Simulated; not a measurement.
## CaMg$_{2}$: how the energy converges with the cutoff

CaMg$_{2}$, I4/mmm, a = 3.715 Å, c = 12.193 Å. The structure is a Materials Project entry; whether it is the stable form wasn't checked. The program: PBE, PAW, cutoff varied, Γ-centred 16×16×16 mesh on 3 atoms, Gaussian smearing 0.10 eV; no spin polarisation. Single points at one geometry, the cutoff alone changed; ΔE is the energy at zero smearing over the run at 600 eV (runs within 0.3 meV/atom of it are left out). The runs up to 350 eV lie under the cutoff recommended for these PAW datasets.

```
cutoff (eV)  ΔE (meV/atom)
        200              ?
        250         193.90
        300          17.77
        350           1.19
```

Question: Assume ΔE falls exponentially with the cutoff, fit y = ln ΔE against x, the cutoff in eV, to the other rows, and predict the missing value.

Answer: y = 5.267, 2.878, 0.174. Means x = 300.0, y = 2.7730; Σ(Δx)² = 5000, ΣΔxΔy = -254.7; the slope is their ratio. y = 18.05 − 0.05093 x, a factor of ten per 45 eV. At 200 eV this gives ΔE = 2601.91 meV/atom. The run gave 1646.44, a ratio of 1.58. Between neighbouring rows the decay runs from a factor of ten per 43 eV to one per 54 eV, so one exponential is only a rough guide.

Timing: 7 of the runs behind this (PBE single point; inputs of 3 atoms) took 4.1 to 15 s of wall time each (median 7.3 s), on 2 threads (processor not recorded). The program was a development build.
